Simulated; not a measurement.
# Se: stiffness from a series of strains

```xyz
6
Lattice="5.6810 3.2799 1.4763 -5.6810 3.2799 1.4763 0.0000 -6.5599 1.4763" Properties=species:S:1:pos:R:3 pbc="T T T"
Se    0.6712   -4.5696    2.0098
Se    3.6218    2.8661    2.0098
Se   -4.2930    1.7035    2.0098
Se   -0.6712    4.5696    2.4192
Se   -3.6218   -2.8661    2.4192
Se    4.2930   -1.7035    2.4192
```

Atom numbers follow the list: Se1, Se2, Se3, Se4, Se5, Se6.

The cell is COD entry 9013138, as deposited and not checked against the literature; nothing was relaxed.

Theory: DFT, PBE, all-electron LAPW, scalar-relativistic.

Sampling and basis: a Γ-centred 6×6×6 k mesh, Fermi–Dirac smearing of 0.01 eV, basis error target 1 meV/atom, no spin polarisation.

The strain is applied along the Cartesian axes of the cell as listed (γ is the engineering shear, twice εxy = εyz = εzx). Fractional coordinates are held (clamped ions).

σ is the change of stress from the unstrained cell, whose pressure is 2.68 GPa (positive in compression); in σ tension is positive, so slopes are stress–strain coefficients at that pressure.

Only quantities that a quadratic follows smoothly over the whole series are listed; rougher ones are left out.

```tsv
γ	σxy (GPa)	σyz (GPa)
-0.0300	-1.09	-0.51
-0.0100	-0.37	-0.16
0.0000	0.00	0.00
0.0100	0.37	0.15
0.0200	0.74	0.29
0.0300	1.11	0.41
```

Question: Fit the series and read off the stiffness at zero strain.

Answer: Least-squares fits y = p0 + p1 x + p2 x² to the rows give σxy (GPa): p1 = 36.7, p2 = 12; σyz (GPa): p1 = 15.4, p2 = -56.

Question: One run, at γ = -0.0200, is withheld. Predict its row.

Answer: The fits give -0.73, -0.33; the run gave -0.73, -0.33.

Timing: 7 timed runs behind this (inputs of 6 atoms) needed 71 s to 5.7 min of wall time each (median 2.4 min), on 2 threads of Arm Neoverse V1 or Intel Xeon 6975P-C (Granite Rapids). Launch command: `dft run input.yaml --threads 2 --pin off --max-ram 6144MiB --backend cpu --events-out ev --progress --plain --runs-dir out`. The hosts were shared with other jobs. The program was a development build.
